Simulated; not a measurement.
**CaCl₂: what symmetry allows forces and stress to be**

```
Ca Cl
1.0
     0.00000    3.35051    3.35051
     3.30018    0.00000    3.35051
     3.30018    3.35051    0.00000
Ca Cl
1 2
Direct
  0.99368 0.00632 0.00632
  0.25316 0.24684 0.24684
  0.75316 0.74684 0.74684
```

Theory: DFT PBE, scalar-relativistic, plane waves, PAW.

Cutoff 420 eV; k points 6×6×6 on the computed 3-atom cell (Γ-centred); Gaussian smearing, width 0.02 eV; no spin polarisation.

This distorted cell has space group I4mm, with 8 operations.

Task: Without a calculation: in which directions can each atom feel a force?

Result: A force must be left unchanged by every operation that keeps its atom in place, so it lies in the space that those operations leave fixed. Atoms that the group maps onto each other feel forces of one size.
```
atom site symmetry operations at the site equivalent to atom allowed force (Cartesian)
 Ca1            4mm                       8                   1   along (1.00, 0.00, 0.00)
 Cl2           2mm.                       4                   2   along (1.00, 0.00, 0.00)
 Cl3           2mm.                       4                   2   along (1.00, 0.00, 0.00)
```

That leaves 2 independent force components of 9, tied by 1 condition that the forces sum to zero, so 1 remains. A relaxation in this cell that keeps the symmetry moves the atoms in these directions alone.

Task: And the stress tensor?

Result: It must be invariant under the point group, which leaves 2 independent components: yz, xz, xy vanish; yy = zz.

Task: Do the computed values obey this?

Result: Yes. Forces (eV/Å):
```
Ca1 -0.146  0.000  0.000
Cl2  0.073  0.000  0.000
Cl3  0.073  0.000  0.000
```

Stress (GPa, compression positive, xx yy zz yz xz xy): 2.29 1.14 1.14 0.00 0.00 0.00. The program imposes the same operations on density, forces and stress, so this confirms the analysis and is no independent test of the calculation.

This fluorite-type form isn't the usual stable structure of the compound.

Timing: the PBE single point behind this (3 atoms in its input) took 3.4 s on one thread (processor not recorded). Launch command: `dft run input.yaml --threads 1 --pin off --max-ram 1331MiB --backend cpu --events-out ev --progress --plain --runs-dir out`. The program was a development build.
